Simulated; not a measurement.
Crystal: IrPt.

```
CELL_PARAMETERS angstrom
1.39242 0.80392 4.49970
-1.39242 0.80392 4.49970
0.00000 -1.60783 4.49970
ATOMIC_POSITIONS crystal
Pt 0.50000 0.50000 0.50000
Ir 0.00000 0.00000 0.00000
```

The cell comes from a database or a generator and needn't be the stable form of this composition.

Base run:

| Property | Result |
| --- | --- |
| Program | unnamed code |
| Functional | r2SCAN |
| Potentials or basis | all-electron LAPW, scalar-relativistic |
| Cutoff | 271 eV (chosen from the basis error) |
| Basis error allowed | 0.001 eV/atom |
| k mesh | 11 × 11 × 11 |
| Occupations | fermi-dirac, width 0.05 eV |
| Spin | no spin polarisation |

Its results: pressure -7.6 GPa.

**Question.** The run is repeated on the same cell with these changes: functional from r2SCAN to LDA. What comes out?

**Answer.** Pressure -17.0 GPa.

Wall time of the runs with 2 atoms in the input: LDA band structure, 1.8 min; r2SCAN band structure, 2 min. They ran on one thread of Arm Neoverse V1. Each time covers all that its run computed. The hosts were shared with other jobs. The program was a development build.
